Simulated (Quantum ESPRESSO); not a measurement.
SrC2:

```
CELL_PARAMETERS angstrom
-2.05715 2.05715 3.38300
2.05715 -2.05715 3.38300
2.05715 2.05715 -3.38300
ATOMIC_POSITIONS crystal
Sr 0.00000 0.00000 0.00000
C 0.58800 0.58800 0.00000
C 0.41200 0.41200 0.00000
```

Base run:

* Program: Quantum ESPRESSO 7.5
* Functional: WC
* Potentials or basis: GBRV 1.5 PBE
* Cutoff: 612 eV
* Density cutoff: 4898 eV
* k mesh: 6 × 6 × 6, shifted
* Occupations: fermi-dirac, width 0.05 eV
* Spin: no spin polarisation

Its results: pressure 5.7 GPa; largest force 7.232 eV/Å; electronic dielectric tensor (diagonal) 3.29, 3.29, 3.76.

Question: After a change of settings the same cell gave: pressure 8.8 GPa; largest force 6.435 eV/Å; electronic dielectric tensor (diagonal) 3.17, 3.17, 3.63. Which change was it?
A. functional from WC to PBEsol; potentials or basis from GBRV 1.5 PBE to GBRV 1.5 PBEsol
B. functional from WC to LDA; potentials or basis from GBRV 1.5 PBE to GBRV 1.5 LDA
C. functional from WC to AM05
D. functional from WC to BLYP

Answer: D.

BLYP binds less tightly than WC, so the same cell stands under more pressure.

Caveats: the potentials were made for another functional, which shifts forces and pressure; the cell is more than 3 GPa from zero pressure, which shifts response properties.

Runs at the PBE level aren't shown here.

Timing: 5 timed runs behind this (inputs of 3 atoms) took 5.8 to 6.5 min of wall time each (median 5.9 min), on one thread of Intel Xeon at 2.5 GHz (Skylake/Cascade Lake). The hosts were shared with other jobs.
